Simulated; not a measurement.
# BaSn2: what symmetry allows forces and stress to be

```
Ba Sn
1.0
     4.61953   -0.01330   -0.04922
    -2.32129    4.02058   -0.00001
    -0.05868   -0.03389    5.68282
Ba Sn
1 2
Direct
  0.00000 0.00000 0.50000
  0.65148 0.32574 0.90428
  0.34852 0.67426 0.09572
```

All numbers below come from DFT PBE, scalar-relativistic, plane waves, PAW.

Settings: cutoff 420 eV, Γ-centred mesh 12×12×8 on the computed 3-atom cell, Gaussian smearing of 0.10 eV; no spin polarisation.

This distorted cell has space group C2/m, with 4 operations.

Question: Without a calculation: in which directions can each atom feel a force?

Answer: A force must be left unchanged by every operation that keeps its atom in place, so it lies in the space that those operations leave fixed. Atoms that the group maps onto each other feel forces of one size.
```json
{"atom": "Ba1", "site symmetry": "2/m", "operations at the site": "4", "equivalent to atom": "1", "allowed force (Cartesian)": "none"}
{"atom": "Sn2", "site symmetry": "m", "operations at the site": "2", "equivalent to atom": "2", "allowed force (Cartesian)": "in the plane normal to (-0.50, 0.87, 0.00)"}
{"atom": "Sn3", "site symmetry": "m", "operations at the site": "2", "equivalent to atom": "2", "allowed force (Cartesian)": "in the plane normal to (-0.50, 0.87, 0.00)"}
```

That leaves 2 independent force components of 9. A relaxation in this cell that keeps the symmetry moves the atoms in these directions alone.

Question: And the stress tensor?

Answer: It must be invariant under the point group, which leaves 4 independent components. Linear relations between components hold in this frame.

Question: Do the computed values obey this?

Answer: Yes. Forces (eV/Å):
```
Ba1  0.000  0.000  0.000
Sn2  0.543  0.314 -0.452
Sn3 -0.543 -0.314  0.452
```

Stress (GPa, compression positive, xx yy zz yz xz xy): 2.55 2.51 0.88 0.21 0.36 0.04. The program imposes the same operations on density, forces and stress, so this confirms the analysis and is no independent test of the calculation.

The PBE single point behind this (3 atoms in its input) needed 66 s of wall time on one thread (processor not recorded). Launch command: `dft run input.yaml --threads 1 --pin off --max-ram 1331MiB --backend cpu --events-out ev --progress --plain --runs-dir out`. The program was a development build.
